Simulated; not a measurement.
Elastic constants of Ga$_{2}$AsP: input and output

Level of theory: DFT PBEsol, scalar-relativistic, plane waves, PAW.

Launched with:
```bash
dft run input.yaml --threads 2 --pin off --max-ram 6144MiB --backend cpu --events-out ev --progress --plain --runs-dir out
```

Input (bare energies are in eV):
```yaml
crystal:
  lattice:
    - [1.961022287, 1.1321967453, 6.4092213334]
    - [-1.961022287, 1.1321967453, 6.4092213334]
    - [0.0, -2.2643934905, 6.4092213334]
  atoms:
    - { symbol: Ga, position: [0.9975072168, 0.9975072168, 0.9975072168] }
    - { symbol: Ga, position: [0.5025834838, 0.5025834838, 0.5025834838] }
    - { symbol: P, position: [0.6251099324, 0.6251099324, 0.6251099324] }
    - { symbol: As, position: [0.124799357, 0.124799357, 0.124799357] }
basis:
  ecutwfc: 420
kpoints:
  mp_grid: { grid: [12, 12, 12] }
hamiltonian:
  xc: pbesol
scf:
  occupations: { method: fixed }
output:
  forces: true
  stress: true
  eigenvalues: true
  polarization: {}
elastic:
  mode: clamped_ion
  stencil: two_point
```

From the output:
```
--- Elastic constants: 3 strain directions × 2 members + reference (group order 6) ---
  dense FFT box of the reference and of every strained cell: 48×48×48
  strains applied: 11, 33, 23; error gains: componentwise 1.00 (the most a stress slope's error grows in a printed constant), spectral 1.41 (1 for all six strains in a standard setting)
  C = ∂σ_k/∂η_j (tension-positive GPa; Voigt order 11 22 33 23 13 12):
       170.443     37.912     21.610    -23.191      0.000      0.000
        37.912    170.443     21.610     23.191      0.000      0.000
        21.592     21.592    187.522      0.000      0.000      0.000
       -23.193     23.193      0.000     49.958      0.000      0.000
        -0.000      0.000      0.000     -0.000     49.958    -23.193
         0.000     -0.000     -0.000      0.000    -23.191     66.265
  reference stress σ⁰ (GPa):     -0.001     -0.001     -0.001      0.000     -0.000     -0.000
  C* (energy form; C + prestress term) asymmetry max|C*_kj − C*_jk| = 1.654e-2 GPa — a small one proves nothing (zero by symmetry where the batch's group is 432, −43m or m−3m); a large one is finite-difference/SCF noise where every solve ...
  moduli (Voigt/Reuss/Hill, GPa): K = 76.74/76.74/76.74   G = 63.06/52.13/57.59   E = 138.21   ν = 0.200
  mechanically stable: yes (min eigenvalue of sym C = 33.53 GPa)
  e, the proper piezoelectric tensor (elastic.mode: clamped_ion; C/m²; rows x y z; Voigt order 11 22 33 23 13 12):
       0.00000   -0.00000    0.00000   -0.00000    0.45982   -0.64773
      -0.64773    0.64773   -0.00000    0.45982    0.00000    0.00000
       0.46041    0.46041   -0.91798   -0.00000    0.00000    0.00000
  ±, each entry's uncertainty from the finite density of the strings (C/m²), an estimate: the size of the correction for it that the entry includes:
       0.00000    0.00000    0.00000    0.00000    0.00098    0.00131
       0.00131    0.00131    0.00000    0.00098    0.00000    0.00000
       0.01791    0.01791    0.00020    0.00000    0.00000    0.00000
  the group's symmetry takes up to 3.7e-6 C/m² out of the measured responses: error of the strings' finite density and of the mesh across them, as far as it breaks the symmetry (raise kpoints.mp_grid and any string_points); the largest step ...
  strain η (Voigt 11):  stress-route row diagonal C_11 = 170.44 GPa, energy-path curvature d²(F+E_count+ΔE)/dδ²/Ω₀ = 170.82 GPa
         δ    σ_11 (GPa) F (eV) n_scf n_hpsi n_pw
    -2.000e-3      -0.3449      -13040.8785673      13  385467   1710
     2.000e-3       0.3369      -13040.8785706      13  378596   1710
  strain η (Voigt 33):  stress-route row diagonal C_33 = 187.52 GPa, energy-path curvature d²(F+E_count+ΔE)/dδ²/Ω₀ = 187.82 GPa
         δ    σ_33 (GPa) F (eV) n_scf n_hpsi n_pw
    -2.000e-3      -0.3793      -13040.8785479      13  153533   1701
     2.000e-3       0.3708      -13040.8785531      13  150448   1710
  strain η (Voigt 23):  stress-route row diagonal C_44 = 49.96 GPa, energy-path curvature d²(F+E_count+ΔE)/dδ²/Ω₀ = 50.20 GPa
         δ    σ_23 (GPa) F (eV) n_scf n_hpsi n_pw
    -2.000e-3      -0.1001      -13040.8786970      11  329979   1708
     2.000e-3       0.0997      -13040.8786974      11  330041   1709
--- Formal polarisation (Berry phase): one branch of a lattice of values; only differences between neighbouring runs are physical ---
  axis mesh electronic ionic p = total spread (rad) least overlap resolved gap  δp at fixed H ≤   (phases in cycles; p mod 1; gap in eV; gap and δp judge the states as solved, not the mesh's step, its ...
  b1    12×12×12       -0.24899405    24.49871912    24.24972507      0.229955         0.8398        0.9551           9.7e-6
  b2    12×12×12       -0.24899405    24.49871912    24.24972507      0.229955         0.8398        0.9551           9.7e-6
  b3    12×12×12       -0.24899405    24.49871912    24.24972507      0.229955         0.8398        0.9551           9.7e-6
  quantum along a1:   0.07961343 e/Å² =   127.554778 µC/cm²
  quantum along a2:   0.07961343 e/Å² =   127.554778 µC/cm²
  quantum along a3:   0.07961343 e/Å² =   127.554778 µC/cm²
  P = (  0.00000000,   0.00000000,   5.46100271) e/Å² = (    0.000000,     0.000000,  8749.490939) µC/cm²  (mod the quanta)
```

It took 16 min on 2 threads of Arm Neoverse V1 (shared host), peak memory 1.9 GiB.

Clamped-ion constants are upper bounds: once the atoms relax, a strain can turn out softer or unstable.